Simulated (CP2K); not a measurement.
**AlP under changes of volume**

One of the cells (20.246 Å³/atom); the others are scaled copies at fixed shape and fractional positions:

```
P Al
1.0
     3.85444    0.00000    0.00000
     1.92722    3.33804    0.00000
     1.92722    1.11268    3.14714
P Al
1 1
Direct
  0.75000 0.75000 0.75000
  0.00000 0.00000 0.00000
```

* Program: CP2K 2026.2
* Functional: LDA
* Potentials or basis: GTH_POTENTIALS P GTH-PADE-q5, Al GTH-PADE-q3; TZVP-MOLOPT-PBE-GTH basis
* Density cutoff: 6123 eV
* k mesh: 8 × 8 × 8
* Occupations: fermi-dirac, width 0.1 eV
* Spin: no spin polarisation

```tsv
volume (Å³/atom)	energy over the lowest point (meV/atom)	pressure (GPa)	gap on the mesh (eV)
19.031	12.89	4.7	1.39
19.436	3.85	2.5	1.44
19.841	0.00	0.6	1.48
20.246	0.83	-1.2	1.52
20.651	5.89	-2.8	1.56
21.056	?	?	?
21.461	27.09	-5.5	1.62
```

Question: What does the run at 21.056 Å³/atom give?

Answer: Energy over the lowest point 14.77 meV/atom; pressure -4.2 GPa; gap on the mesh 1.59 eV.

Worked out: A Birch-Murnaghan fit of order 3 (a polynomial in V^(-2/3)) to the other rows has its minimum at 19.97 Å³/atom with B0 = V·E''(V) = 88 GPa and B' = 4.0. It gives 14.77 meV/atom at 21.056 Å³/atom, against the run's 14.77, and -dE/dV = -4.2 GPa, against -4.2. A straight line through the other rows of the gap, of slope 1.91 eV per unit of ln V, gives 1.59 eV, against the run's 1.59.

Energies are extrapolated to zero smearing.

Caveats: the basis of atomic orbitals isn't converged, which shifts pressures, moduli and gaps.

A mesh can miss the band edges.

Run times: 7 timed runs behind this (LDA single point; inputs of 2 atoms) took 21 to 27 s of wall time each (median 22 s), on one thread of Arm Neoverse V1. Launch command: `OMP_NUM_THREADS=1 cp2k.psmp -i alp_eos.inp -o alp_eos.out`. The hosts were shared with other jobs, which can slow a run.
